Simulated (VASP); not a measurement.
# DyN under changes of volume

One of the cells (15.046 Å³/atom); the others are scaled copies at fixed shape and fractional positions:

```
CELL_PARAMETERS angstrom
0.00000 2.46874 2.46874
2.46874 0.00000 2.46874
2.46874 2.46874 0.00000
ATOMIC_POSITIONS crystal
Dy 0.00000 0.00000 0.00000
N 0.50000 0.50000 0.50000
```

* Program: VASP 6.6.1
* Functional: PBEsol
* Potentials or basis: VASP PAW PBE potentials, release 64 (Dy, N)
* Cutoff: 520 eV
* k mesh: 9 × 9 × 9
* Occupations: fermi-dirac, width 0.05 eV
* Spin: collinear spin, ferromagnetic start
* Starting moments: [5.0, 0.0] μB

```csv
volume (Å³/atom),energy over the lowest point (meV/atom),pressure (GPa)
13.866,0.00,1.6
14.161,?,?
14.456,6.61,-4.6
15.046,33.91,-9.7
15.341,53.96,-11.8
15.636,179.31,-15.5
```

**Question.** What does the run at 14.161 Å³/atom give?

**Answer.** Energy over the lowest point 80.10 meV/atom; pressure -4.1 GPa.

The energies don't lie on one smooth curve, so no fit is given. The run at 13.866 Å³/atom lies farthest off, from a change of basis, grid or state.

Energies are extrapolated to zero smearing.

Caveats: the magnetic or orbital state may not be the lowest; the PAW data sets were made with another functional, which shifts forces and pressure a little; without U or exact exchange the f levels are misplaced, which can close gaps and shift moments and volumes.

Time and hardware: 6 timed runs behind this (PBEsol equation of state; inputs of 2 atoms) took 2.1 to 2.6 min of wall time each (median 2.5 min), on one MPI rank of Intel Xeon 6975P-C (Granite Rapids). Launch command: `mpirun -np 1 vasp_std > vasp.out`. The hosts were shared, so the times are rough.
